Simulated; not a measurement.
Suppose HfS takes space group F-43m (No. 216), with Hf on 4a; S on 4d.

The calculation used an electronic-structure code, DFT PBE, scalar-relativistic, plane waves, PAW. Cutoff 420 eV, Γ-centred mesh, Gaussian smearing, no spin polarisation.

Energies over the elements count from the elements' standard structures at the same level, with no fitted energy shifts.

Task: Which cell and coordinates does it relax to?

Result:

Space group F-43m (No. 216). a = 5.681 Å, b = 5.681 Å, c = 5.681 Å, α = 90.00°, β = 90.00°, γ = 90.00°
```
atom  site  symmetry       x       y       z
  Hf    4a      -43m  0.0000  0.0000  0.0000
   S    4d      -43m  0.2500  0.2500  0.7500
```

It has the zinc blende type. Around Hf lie 4 S at 2.46 Å; S has 4 Hf at 2.46 Å.

Task: Where does its energy lie, and is it a metal?

Result: The formation energy is −0.74 eV/atom and the gap on the 16×16×16 mesh of the 2-atom cell is 0 eV (a metal).

The last run used Gaussian smearing of 0.10 eV. These runs have no spin–orbit coupling, which can matter for Hf. The cell is a metal run without spin; a magnetic state may lie lower. The reference form of S is held partly by dispersion forces, which this level lacks. A structure relaxed within its symmetry needn't be a true minimum. Another cell of HfS relaxed alike, in P-6m2 (a Materials Project cell), lies 0.75 eV/atom lower, so this cell isn't the stable form at this level.

Wall time of the runs with 2 atoms in the input, where recorded: PBE single point, 2.4 s; PBE cell relaxation (3 runs), 11 s to 2.3 min each. They ran on one thread of Arm Neoverse V1. Launch command: `dft run input.yaml --threads 1 --pin off --max-ram 2560MiB --backend cpu --events-out ev --progress --plain --runs-dir out`. This isn't a like-for-like benchmark. The hosts were shared, so the times are rough. The program was a development build.
